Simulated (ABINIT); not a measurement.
# SiO2 (P6_222) in ABINIT: convergence with nband

Aim: find how far nband must go before the results for SiO2 settle, at PBE. This setting moves, with any that are tied to it; all else stays.

Program: ABINIT 10.8.3 (patched build). These are calculated values, not measurements. Logs are shortened: lines on timing, memory, paths and dates and some standing lists are left out, and cuts for length are marked. The log counts tension as positive stress, the text compression.

## 1. The structure

Symmetry: P6_222, No. 180, hexagonal system. The conventional cell has a = 5.061 Å, b = 5.061 Å, c = 5.541 Å, α = 90.00°, β = 90.00°, γ = 120.00°. Si (site symmetry 222) is surrounded by 4 O at 1.61 Å. O (site symmetry 2) is surrounded by 2 Si at 1.61 Å.

The cell comes from a database or a generator and needn't be the stable form of this composition.

## 2. With nband 25

The input, run.abi:

```
pp_dirpath "./"
pseudos "Si.GGA_PBE-JTH.xml, O.GGA_PBE-JTH.xml"

acell 5.0610887587 5.0610887586 5.54050141 Angstrom
rprim
     1.0000000000     0.0000000000     0.0000000000
    -0.5000000000     0.8660254038     0.0000000000
     0.0000000000     0.0000000000     1.0000000000
ntypat 2
znucl 14 8
natom 9
typat 1 1 1 2 2 2 2 2 2
xred
     0.5000000000     0.0000000000     0.0000000000
     0.5000000000     0.5000000000     0.3333333333
     0.0000000000     0.5000000000     0.6666666667
     0.4172565700     0.2086282850     0.1666666667
     0.7913717150     0.2086282850     0.8333333333
     0.2086282850     0.4172565700     0.5000000000
     0.5827434300     0.7913717150     0.1666666667
     0.2086282850     0.7913717150     0.8333333333
     0.7913717150     0.5827434300     0.5000000000

ecut 23.0
pawecutdg 45.0
pawxcdev 0
pawovlp 30

kptopt 1
ngkpt 6 6 5
nshiftk 1
shiftk 0.0 0.0 0.0

ixc 11

nband 25
occopt 3
tsmear 0.00183747

nstep 100
tolvrs 1.0e-9

iomode 3
prtwf 0
prtden 0
prteig 0
prtebands 0
enunit 2
prtvol 2
```

Potentials or basis: JTH PAW PBE v2.0.

On the command line:

```
mpirun --bind-to none -np 4 abinit run.abi > log 2>&1
```

Run time: 44 s. Hardware: 4 MPI ranks of Arm Neoverse V1, shared host; peak memory 0.6 GiB.

It converged, with:

| Quantity | Value |
| --- | --- |
| Free energy | -2974.7911 eV |
| Pressure | 3.1 GPa |
| Largest force | 0.142 eV/Å |
| Band gap on the k mesh | 5.70 eV, indirect (least direct gap 5.89 eV) |

## 3. With nband 26

run.abi: that of step 2 with these lines changed.

```diff
@@ -35,3 +35,3 @@
 
-nband 25
+nband 26
 occopt 3
```

Potentials or basis: JTH PAW PBE v2.0.

On the command line:

```
mpirun --bind-to none -np 4 abinit run.abi > log 2>&1
```

It took 49 s on 4 MPI ranks of Arm Neoverse V1, shared host; peak memory 0.6 GiB.

It converged, with:

```
Free energy            : -2974.7911 eV
Pressure               : 3.1 GPa
Largest force          : 0.141 eV/Å
Band gap on the k mesh : 5.70 eV, indirect (least direct gap 5.89 eV)
```

## 4. With nband 27

run.abi: that of step 3 with these lines changed.

```diff
@@ -35,3 +35,3 @@
 
-nband 26
+nband 27
 occopt 3
```

On the command line:

```
mpirun --bind-to none -np 4 abinit run.abi > log 2>&1
```

It took 51 s on 4 MPI ranks of Arm Neoverse V1, shared host; peak memory 0.6 GiB.

Results (log left out):

- Free energy: -2974.7911 eV
- Pressure: 3.1 GPa
- Largest force: 0.142 eV/Å
- Band gap on the k mesh: 5.70 eV, indirect (least direct gap 5.89 eV)

## 5. With nband 29

run.abi: that of step 4 with these lines changed.

```diff
@@ -35,3 +35,3 @@
 
-nband 27
+nband 29
 occopt 3
```

On the command line:

```
mpirun --bind-to none -np 4 abinit run.abi > log 2>&1
```

Wall time 48 s (4 MPI ranks of Arm Neoverse V1, shared host); peak memory 0.6 GiB.

The run converged. Its results:

```
Free energy            : -2974.7911 eV
Pressure               : 3.1 GPa
Largest force          : 0.142 eV/Å
Band gap on the k mesh : 5.70 eV, indirect (least direct gap 5.89 eV)
```

## 6. With nband 30

run.abi: that of step 5 with these lines changed.

```diff
@@ -35,3 +35,3 @@
 
-nband 29
+nband 30
 occopt 3
```

Potentials or basis: JTH PAW PBE v2.0.

On the command line:

```
mpirun --bind-to none -np 4 abinit run.abi > log 2>&1
```

Run time: 50 s. Hardware: 4 MPI ranks of Arm Neoverse V1, shared host; peak memory 0.6 GiB.

It converged, with:

* Free energy: -2974.7911 eV
* Pressure: 3.1 GPa
* Largest force: 0.142 eV/Å
* Band gap on the k mesh: 5.70 eV, indirect (least direct gap 5.89 eV)

## 7. With nband 34

run.abi: that of step 6 with these lines changed.

```diff
@@ -35,3 +35,3 @@
 
-nband 30
+nband 34
 occopt 3
```

On the command line:

```
mpirun --bind-to none -np 4 abinit run.abi > log 2>&1
```

Run time: 50 s. Hardware: 4 MPI ranks of Arm Neoverse V1, shared host; peak memory 0.6 GiB.

The run converged. Its results:

* Free energy: -2974.7911 eV
* Pressure: 3.1 GPa
* Largest force: 0.142 eV/Å
* Band gap on the k mesh: 5.70 eV, indirect (least direct gap 5.89 eV)

## 8. With nband 40

run.abi: that of step 7 with these lines changed.

```diff
@@ -35,3 +35,3 @@
 
-nband 34
+nband 40
 occopt 3
```

Potentials or basis: JTH PAW PBE v2.0.

On the command line:

```
mpirun --bind-to none -np 4 abinit run.abi > log 2>&1
```

run.abo:

```text
.Version 10.8.3 of ABINIT
 Symmetries : space group P6_2 2 2 (#180); Bravais hP (primitive hexag.)
================================================================================
 Values of the parameters that define the memory need of the present run
     intxc =       0    ionmov =       0      iscf =      17    lmnmax =       8
     lnmax =       4     mgfft =      48  mpssoang =       2    mqgrid =    3162
     natom =       9  nloc_mem =       2    nspden =       1   nspinor =       1
    nsppol =       1      nsym =      12    n1xccc =       1    ntypat =       2
    occopt =       3   xclevel =       2
       mpw =        4388          nfft =       97200          nkpt =          21
Pmy_natom=         3
 PAW method is used; the additional fine FFT grid is defined by:
   mgfftf=        64    nfftf =    230400
================================================================================
================================================================================

--------------------------------------------------------------------------------
------------- Echo of variables that govern the present computation ------------
--------------------------------------------------------------------------------
 -outvars: echo values of preprocessed input variables --------
            acell      9.5640716529E+00  9.5640716527E+00  1.0470030265E+01 Bohr
              amu      2.80855000E+01  1.59994000E+01
             ecut      2.30000000E+01 Hartree
           enunit           2
              ixc          11
         kptrlatt        6    0    0      0    6    0      0    0    5
          kptrlen      5.23501513E+01
            natom           9
            nband          40
            ngfft          45      45      48
          ngfftdg          60      60      64
             nkpt          21
            nstep         100
             nsym          12
           ntypat           2
           occopt           3
        pawecutdg      4.50000000E+01 Hartree
          pawovlp      3.0000000000E+01
         pawxcdev           0
           prtden           0
        prtebands           0
           prteig           0
           prtvol           2
            prtwf           0
            rprim      1.0000000000E+00  0.0000000000E+00  0.0000000000E+00
                      -5.0000000000E-01  8.6602540380E-01  0.0000000000E+00
                       0.0000000000E+00  0.0000000000E+00  1.0000000000E+00
          spgroup         180
           tolvrs      1.00000000E-09
           tsmear      1.83747000E-03 Hartree
            typat      1  1  1  2  2  2  2  2  2
           useylm           1
           xangst      2.5305443793E+00  3.2440949451E-16  2.0503974111E-16
                       1.2652721897E+00  2.1915157179E+00  1.8468338033E+00
                      -1.2652721896E+00  2.1915157179E+00  3.6936676067E+00
                       1.5838294020E+00  9.1442433156E-01  9.2341690167E-01
                       3.4772593568E+00  9.1442433156E-01  4.6170845083E+00
                       2.0863218675E-11  1.8288486631E+00  2.7702507050E+00
                       9.4671497745E-01  3.4686071043E+00  9.2341690167E-01
                      -9.4671497737E-01  3.4686071043E+00  4.6170845083E+00
                       2.5305443794E+00  2.5541827727E+00  2.7702507050E+00
            xcart      4.7820358264E+00  6.1304509728E-16  3.8746895563E-16
                       2.3910179133E+00  4.1413645075E+00  3.4900100884E+00
                      -2.3910179132E+00  4.1413645075E+00  6.9800201767E+00
                       2.9930037998E+00  1.7280115495E+00  1.7450050442E+00
[... 615 lines left out ...]
  -5.33682   -5.23707   -5.09641   -4.39464   -2.64391   -2.37337   -2.09406   -1.88898
  -1.61343   -1.46529   -1.22640   -0.70011   -0.55300   -0.34958    0.15048    0.40424
   7.50175    9.31642    9.91844   10.07029   10.42453   10.50874   11.37944   12.11338
[... 94 lines left out ...]
  -1.66664   -1.24029   -1.14294   -0.93453   -0.47718   -0.09200    0.08593    0.31874
   8.19344    9.11167    9.79716    9.87398   10.26117   10.90673   11.14436   11.67137
  12.28370   12.81195   13.00818   13.13767   13.43055   14.32935   15.03432   15.45416
 kpt#  20, nband= 40, wtk=  0.13333, kpt=  0.3333  0.1667  0.4000 (reduced coord)
 -18.47429  -18.05375  -17.53349  -16.90037  -16.87790  -16.86297   -8.09790   -7.02740
  -6.25207   -5.01616   -4.72287   -4.59566   -2.73018   -2.57009   -2.14535   -1.74006
  -1.62419   -1.26826   -0.90053   -0.69278   -0.45370   -0.27144   -0.12988    0.14419
   8.83533    9.47761   10.02343   10.12858   10.46533   10.64545   10.99292   11.47632
  11.98169   12.18710   12.52538   12.76842   13.43185   14.17516   15.43680   15.72147
 kpt#  21, nband= 40, wtk=  0.02222, kpt=  0.3333  0.3333  0.4000 (reduced coord)
 -18.45278  -17.91176  -17.70819  -16.90675  -16.88024  -16.86888   -7.77690   -7.23961
  -6.38390   -4.96861   -4.65648   -4.65601   -2.76397   -2.40795   -2.36827   -1.61518
  -1.53335   -1.49008   -0.74614   -0.54054   -0.47019   -0.27546   -0.22855   -0.00589
   9.05174    9.61398   10.16131   10.21981   10.56011   10.75038   10.84299   11.40022
  11.77807   11.88420   12.26657   12.65561   13.65658   13.99109   15.87759   15.94106
 Total charge density [el/Bohr^3]
)     Maximum=    1.0798E+00  at reduced coord.    0.8000    0.6000    0.5000
)Next maximum=    1.0798E+00  at reduced coord.    0.2000    0.4000    0.5000
)     Minimum=   -1.9791E-02  at reduced coord.    0.5000    0.0000    0.0000
)Next minimum=   -1.9516E-02  at reduced coord.    0.5000    0.5000    0.3281
   Integrated=    4.8000E+01

--- !EnergyTerms
iteration_state     : {dtset: 1, }
comment             : Components of total free energy in Hartree
kinetic             :  5.18748276809603E+01
hartree             :  4.25740240760480E+01
xc                  : -2.52745898648247E+01
Ewald energy        : -6.46281973099341E+01
psp_core            :  2.41610177563366E+00
local_psp           : -1.28109582696274E+02
PAW spherical_terms :  1.18258651828479E+01
internal            : -1.09321551155543E+02
'-kT*entropy'       :  3.75982039814123E-15
total_energy        : -1.09321551155543E+02
total_energy_eV     : -2.97479095350325E+03
...

--- !EnergyTermsDC
iteration_state     : {dtset: 1, }
comment             : '"Double-counting" decomposition of free energy'
band_energy         : -1.13702495839253E+01
Ewald energy        : -6.46281973099341E+01
psp_core            :  2.41610177563366E+00
xc_dc               : -3.92070010231597E+01
PAW spherical_terms :  3.46778966125311E+00
internal            : -1.09321556480132E+02
'-kT*entropy'       :  3.75982039814123E-15
total_energy_dc     : -1.09321556480132E+02
total_energy_dc_eV  : -2.97479109839271E+03
...

--- !EnergyTermsWithPAWCore
iteration_state     : {dtset: 1, }
comment             : 'Components of total free energy, including PAW core contributions'
Total energy        : -1.32214166504425E+03
Total energy DC     : -1.32214167036884E+03
Total energy (eV)   : -3.59773075194234E+04
Total energy DC (eV): -3.59773076643129E+04
...

 Cartesian components of stress tensor (hartree/bohr^3)
  sigma(1 1)= -1.05159462E-04  sigma(3 2)=  0.00000000E+00
  sigma(2 2)= -1.05159462E-04  sigma(3 1)=  0.00000000E+00
  sigma(3 3)= -1.04253486E-04  sigma(2 1)= -3.20311657E-14

-Cartesian components of stress tensor (GPa)         [Pressure=  3.0850E+00 GPa]
- sigma(1 1)= -3.09389818E+00  sigma(3 2)=  0.00000000E+00
- sigma(2 2)= -3.09389818E+00  sigma(3 1)=  0.00000000E+00
- sigma(3 3)= -3.06724345E+00  sigma(2 1)= -9.42389431E-10

== END DATASET(S) ==============================================================
================================================================================

 -outvars: echo values of variables after computation  --------
            acell      9.5640716529E+00  9.5640716527E+00  1.0470030265E+01 Bohr
           etotal     -1.0932155648E+02
            fcart      4.8186763208E-20 -4.8186763197E-20 -2.9247683332E-23
                       4.8186763208E-20 -4.8186763262E-20 -3.0388723809E-23
                       4.8186763239E-20 -4.8186763232E-20 -2.9247683332E-23
                      -2.3843672558E-03 -1.3766150770E-03 -2.9247683332E-23
                       2.3843672558E-03 -1.3766150770E-03  6.9786441559E-23
                       4.8186763222E-20 -2.7532301540E-03 -2.9247683332E-23
                       2.3843672558E-03  1.3766150770E-03 -2.9247683332E-23
                      -2.3843672558E-03  1.3766150770E-03  1.3608838224E-22
                       4.8186763222E-20  2.7532301540E-03 -2.9247683332E-23
            rprim      1.0000000000E+00  0.0000000000E+00  0.0000000000E+00
                      -5.0000000000E-01  8.6602540380E-01  0.0000000000E+00
                       0.0000000000E+00  0.0000000000E+00  1.0000000000E+00
           strten     -1.0515946182E-04 -1.0515946181E-04 -1.0425348572E-04
                       0.0000000000E+00  0.0000000000E+00 -3.2031165710E-14
           xangst      2.5305443793E+00  3.2440949451E-16  2.0503974111E-16
                       1.2652721897E+00  2.1915157179E+00  1.8468338033E+00
                      -1.2652721896E+00  2.1915157179E+00  3.6936676067E+00
                       1.5838294020E+00  9.1442433156E-01  9.2341690167E-01
                       3.4772593568E+00  9.1442433156E-01  4.6170845083E+00
                       2.0863218675E-11  1.8288486631E+00  2.7702507050E+00
                       9.4671497745E-01  3.4686071043E+00  9.2341690167E-01
                      -9.4671497737E-01  3.4686071043E+00  4.6170845083E+00
                       2.5305443794E+00  2.5541827727E+00  2.7702507050E+00
             xred      5.0000000000E-01  7.4014868308E-17  3.7007434154E-17
                       5.0000000000E-01  5.0000000000E-01  3.3333333333E-01
                       7.7164844782E-17  5.0000000000E-01  6.6666666667E-01
                       4.1725657000E-01  2.0862828500E-01  1.6666666667E-01
                       7.9137171500E-01  2.0862828500E-01  8.3333333333E-01
                       2.0862828500E-01  4.1725657000E-01  5.0000000000E-01
                       5.8274343000E-01  7.9137171500E-01  1.6666666667E-01
                       2.0862828500E-01  7.9137171500E-01  8.3333333333E-01
                       7.9137171500E-01  5.8274343000E-01  5.0000000000E-01
 Calculation completed.
```

It took 58 s on 4 MPI ranks of Arm Neoverse V1, shared host; peak memory 0.64 GiB.

Results:

| Item | Value |
| --- | --- |
| Free energy | -2974.7911 eV |
| Pressure | 3.1 GPa |
| Largest force | 0.142 eV/Å |
| Band gap on the k mesh | 5.70 eV, indirect (least direct gap 5.89 eV) |

## 9. Summary

| nband | energy less the tightest run, at zero smearing (meV/atom) | SCF cycles | CPU time (s) |
| --- | --- | --- | --- |
| 25 | 0.00 | 16 | 180 |
| 26 | 0.00 | 17 | 200 |
| 27 | 0.00 | 17 | 200 |
| 29 | 0.00 | 15 | 190 |
| 30 | 0.00 | 15 | 200 |
| 34 | 0.00 | 13 | 200 |
| 40 | 0.00 | 13 | 230 |

Against the tightest run, the energy stays within 1 meV/atom from 25 on. The tightest run that finished is the yardstick and may itself not be fully converged.

Caveats: an odd mesh through Γ misses points on the zone boundary, where band edges often lie; the atomic spheres overlap.
